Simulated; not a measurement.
Crystal: YAu.

```
Au Y
1.0
     3.55900    0.00000    0.00000
     0.00000    3.55900    0.00000
     0.00000    0.00000    3.55900
Au Y
1 1
Cartesian
  0.0000 0.0000 0.0000
  1.7795 1.7795 1.7795
```

- Program: an electronic-structure code
- Task: single point
- Functional: PBE
- Potentials or basis: built-in PAW
- Cutoff: 420 eV (not typed: the program's choice for these potentials)
- k mesh: 8 × 8 × 8
- Occupations: fermi-dirac, width 0.05 eV
- Spin: no spin polarisation

On this cell: pressure 3.5 GPa; largest force zero by symmetry; band gap on the k mesh none (metal or under the smearing width).

The same run follows on a disturbed copy (atoms moved at random, drawn with an rms of 0.05 Å):

```
Au Y
1.0
     3.55900    0.00000    0.00000
     0.00000    3.55900    0.00000
     0.00000    0.00000    3.55900
Au Y
1 1
Direct
  0.99804 0.99528 0.01834
  0.50179 0.48875 0.50467
```

What changes?

The energy (extrapolated to zero smearing) moves by +2.2 meV/atom; pressure 3.5 GPa; largest force 0.156 eV/Å; band gap on the k mesh none (metal or under the smearing width).

Forces on the atoms (eV/Å):
```
Au   0.038 -0.066 -0.136
Y   -0.038  0.066  0.136
```

Time and hardware: of two timed runs behind this (PBE single point; inputs of 2 atoms), the shorter took 1.7 s of wall time and the longer 8 s, on 2 threads of Intel Xeon at 2.7 GHz. Launch command: `dft run input.yaml --threads 2 --pin off --max-ram 5120MiB --backend cpu --events-out ev --progress --plain --runs-dir out`. The hosts were shared, and the program was a development build.
